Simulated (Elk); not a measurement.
## Deep levels in TeRh

```
Te Rh
1.0
     3.99000    0.00000    0.00000
    -1.99500    3.45544    0.00000
     0.00000    0.00000    5.66000
Te Rh
2 2
Direct
  0.33333 0.66667 0.25000
  0.66667 0.33333 0.75000
  0.00000 0.00000 0.00000
  0.00000 0.00000 0.50000
```

Atom numbers follow the list: Te1, Te2, Rh3, Rh4.

The geometry is COD entry 9008916, unchecked; take it as a test cell.

All numbers below come from DFT, PBE, all-electron APW+lo, Dirac cores, scalar-relativistic bands (Elk 11.2.3 with local patches).

Settings: a Γ-centred 10×10×6 k mesh, Fermi–Dirac smearing of 0.0816 eV, R·Kmax = 8 on the mean sphere radius, lmax = 10, no spin polarisation; no run of a second program bears this one out, and levels, gaps and moments can depend on Elk's basis and start.

Levels are Kohn–Sham eigenvalues in eV below the Fermi level. Cores are solved by the Dirac equation on point nuclei, without Breit or QED terms; the bands are scalar-relativistic. These are initial-state values: measured binding energies are usually larger (except deep s levels of the heaviest atoms), while splittings and shifts carry over better.

Rh3 (sphere radius 2.35 bohr, 43.45 e inside): 1s 23022.8, 2s 3333.7, 2p1/2 3086.2, 2p3/2 2941.6, 3s 592.44, 3p1/2 495.60, 3p3/2 470.72, 3d3/2 299.32, 3d5/2 294.41

List the core levels of Te1.

1s 31603.3, 2s 4841.6, 2p1/2 4535.8, 2p3/2 4261.3, 3s 960.50, 3p1/2 834.81, 3p3/2 783.65, 3d3/2 562.04, 3d5/2 551.34, 4s 160.45, 4p1/2 117.26, 4p3/2 107.56.

What are the spin–orbit splittings of the core shells of Rh3?

2p 144.6 eV, 3p 24.9 eV, 3d 4.9 eV.

The Elk run behind this (4 atoms in its input) took 3.5 min of wall time on one thread of Arm Neoverse V2. Command: `OMP_NUM_THREADS=1 elk`. The host was shared with other jobs.
